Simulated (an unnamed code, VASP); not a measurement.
# TiB: VASP beside the unnamed code

```
CELL_PARAMETERS angstrom
0.00000 2.47982 2.47982
2.47982 0.00000 2.47982
2.47982 2.47982 0.00000
ATOMIC_POSITIONS crystal
Ti 0.75000 0.75000 0.75000
B 0.00000 0.00000 0.00000
```

Alike in both runs: functional PBE; k mesh 14 × 14 × 14; occupations gaussian, width 0.1 eV; no spin polarisation.

The unnamed code relaxed the structure, and its values are those at the end. VASP's run is a single point on that final structure, the one shown.

|  | VASP | unnamed code |
| --- | --- | --- |
| version | VASP 6.6.1 | unnamed code |
| potentials or method | VASP PAW PBE potentials, release 64 (Ti_sv, B) | scalar-relativistic, plane waves, PAW |
| plane-wave cutoff (eV) | 520 | 420 |
| valence electrons in the cell | 15 | 15 |

```tsv
	VASP	unnamed code	unnamed code less VASP
gap on the k mesh at the Fermi level (eV)	none	none	-
pressure (GPa)	0.0	0.0	+0.01
```

A gap of «none» marks a metal or a gap that the smearing closes. The functional is the same, so the differences come from potentials, cutoffs and numerics.
